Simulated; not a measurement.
Input and command of a calculation (plane waves; scalar-relativistic PAW potentials unless the input names others):

```yaml
crystal:
  lattice:
    - [4.1265591442, 2.3824700327, 2.7622854889]
    - [-4.1265591442, 2.3824700327, 2.7622854889]
    - [0.0, -4.7649400655, 2.7622854889]
  atoms:
    - { symbol: Xx, position: [0.5, 0.5, 0.5] }
    - { symbol: Br, position: [0.0, 0.0, 0.0] }
    - { symbol: F, position: [0.0798959955, 0.7715298816, 0.7444109791] }
    - { symbol: F, position: [0.7444109791, 0.0798959955, 0.7715298816] }
    - { symbol: F, position: [0.7715298816, 0.7444109791, 0.0798959955] }
    - { symbol: F, position: [0.9201040045, 0.2284701184, 0.2555890209] }
    - { symbol: F, position: [0.2555890209, 0.9201040045, 0.2284701184] }
    - { symbol: F, position: [0.2284701184, 0.2555890209, 0.9201040045] }
basis:
  ecutwfc: 420
kpoints:
  mp_grid: { grid: [6, 6, 6] }
hamiltonian:
  xc: pbesol
scf:
  occupations: { method: gaussian, width: 0.02 }
  max_iter: 80
output:
  forces: true
  eigenvalues: true
  stress: true
```

```bash
dft run input.yaml --threads 2 --pin off --max-ram 5120MiB --backend cpu --events-out ev --progress --plain --runs-dir out
```

Question: What is wrong with this input?

Answer: The program refuses it, because of an unknown element (crystal.atoms[0].symbol: "Cs" → "Xx"). With the sound run's settings it is accepted.

Abridged log:
```
Error: YAML parse error: error: line 7 column 17: `Xx` is not an element symbol (H … Og, case-exact)
 --> <input>:7:17
  |
5 |     - [0.0, -4.7649400655, 2.7622854889]
6 |   atoms:
7 |     - { symbol: Xx, position: [0.5, 0.5, 0.5] }
  |                 ^ `Xx` is not an element symbol (H … Og, case-exact)
8 |     - { symbol: Br, position: [0.0, 0.0, 0.0] }
9 |     - { symbol: F, position: [0.0798959955, 0.7715298816, 0.7444109791] }
  |
```